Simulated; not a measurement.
**A vibration from a frozen displacement in GaP**

Theory: DFT PBE, scalar-relativistic, plane waves, PAW. Cutoff 420 eV, Γ-centred 6×6×6 k-points, Gaussian smearing of 0.05 eV. No spin polarisation. Energies are free energies at this smearing, counted from the undisturbed cell; pressure is positive in compression.

The starting cell (as given, not relaxed at this level; it stands at 2.5 GPa):

```
CELL_PARAMETERS angstrom
5.45050 0.00000 0.00000
0.00000 -5.45050 0.00000
0.00000 0.00000 -5.45050
ATOMIC_POSITIONS crystal
Ga 0.00000 0.50000 0.50000
Ga 0.50000 0.00000 0.50000
Ga 0.50000 0.50000 0.00000
Ga 0.00000 0.00000 0.00000
P 0.75000 0.75000 0.75000
P 0.25000 0.25000 0.75000
P 0.25000 0.75000 0.25000
P 0.75000 0.25000 0.25000
```

Atom 1 (Ga) is moved by x along the Cartesian unit vector (0.707, -0.707, 0.000); the cell and all other atoms stay fixed. The cell's volume is 161.92 Å³; the moved atoms weigh 69.723 u together and the others 333.064 u. Some rows repeat others by symmetry and weren't run.

```
  x (Å)  ΔE (meV/cell) total force on the moved atoms along the move (eV/Å) pressure (GPa)
-0.2000         219.60                                                2.2326          2.9192
-0.1800         177.31                                                1.9969          2.8402
-0.1600         139.70                                                1.7651          2.7699
-0.1400         106.69                                                1.5368          2.7082
-0.1200          78.21                                                1.3115          2.6549
-0.1000          54.21                                                1.0888          2.6099
-0.0800          34.64                                                0.8685          2.5732
-0.0600          19.46                                                0.6498          2.5448
-0.0400           8.64                                                0.4325          2.5245
 0.0000           0.00                                                0.0000          2.5083
 0.0400           8.64                                               -0.4325          2.5245
 0.0600          19.46                                               -0.6498          2.5448
 0.0800          34.64                                               -0.8685          2.5732
 0.1000          54.21                                               -1.0888          2.6099
 0.1200          78.21                                               -1.3115          2.6549
 0.1400         106.69                                               -1.5368          2.7082
 0.1600         139.70                                               -1.7651          2.7699
 0.1800         177.31                                               -1.9969          2.8402
 0.2000         219.60                                               -2.2326          2.9192
```

What frequency belongs to this motion?

The force constant is k = −dF/dx = 10.812 eV/Å², from the parabola through x = -0.0400, 0 and 0.0400. In every cell the moved atoms swing against the rest, so the mass is μ = m₁m₂/(m₁ + m₂) = 57.654 u, and ν̃ = 521.5 cm⁻¹ × √(|k|/μ) = 226 cm⁻¹, at this cell's pressure of 2.5 GPa. The pattern needn't be a normal mode: ν̃² is then a weighted mean of the squared nonzero frequencies at the zone centre of this cell, taken without macroscopic field, so it lies between the lowest and the highest of them.

How far does the harmonic law reach?

At x = -0.200 Å, kx²/2 = 216.23 meV against the computed 219.60 meV (+1.6 %): the well is still close to harmonic there.

The pressure changes with x². What does that say about the frequency under compression?

With E = k(V)x²/2, k ∝ V^(−2γ) and x scaling with the cell as V^(1/3), P − P0 = −∂E/∂V = (2γ − 2/3) ΔE/V. At x = 0.0600 Å, V(P − P0) = 161.92 × 0.03650 / 160.2 eV = 36.89 meV and ΔE = 19.46 meV, so γ = 1/3 + V(P − P0)/(2ΔE) = 1.28. This is the Grüneisen parameter of the motion under uniform scaling of the cell: shrinking the cell evenly by 1 % in volume raises the frequency by about 1.28 %.

Time and hardware: 10 of the runs behind this (PBE single point; inputs of 8 atoms) took 7 to 35 s of wall time each (median 25 s), on 2 threads of Arm Neoverse V1. Launch command: `dft run input.yaml --threads 2 --pin off --max-ram 5120MiB --backend cpu --events-out ev --progress --plain --runs-dir out`. The hosts were shared, so the times are rough. The program was a development build.
